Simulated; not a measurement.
Runs of the program on YCl. It takes space group R-3m (No. 166, trigonal). The conventional cell has a = 3.752 Å, b = 3.752 Å, c = 27.525 Å, α = 90.00°, β = 90.00°, γ = 120.00°. Around Y (site symmetry 3m) lie 3 Cl at 2.75 Å. Cl (site symmetry 3m) is surrounded by 3 Y at 2.75 Å.

```csv
task,level,cutoff (eV),basis error allowed,pressure (GPa),largest force (eV/Å)
band structure,r2SCAN,182,0.002 eV/atom,1.6,0.20
band structure,LDA,181,0.002 eV/atom,(a),0.22
single point,PBEsol,196,0.001 eV/atom,-0.6,0.15
band structure,PBEsol,181,0.002 eV/atom,-0.6,0.15
```

Alike in all rows: potentials or basis all-electron LAPW, scalar-relativistic; no spin polarisation; cell as given; k mesh 8 × 8 × 8; smearing fermi-dirac 0.05 eV.

Task: Fill in the values left out.

Result: (a) -2.5.

Not every run made on this cell is shown here.

Time and hardware: 4 timed runs behind this (inputs of 4 atoms) took 35 to 45 s of wall time each, on 2 threads of Arm Neoverse V1 or Intel Xeon Platinum 8375C (Ice Lake). The hosts were shared, so the times are rough. The program was a development build.
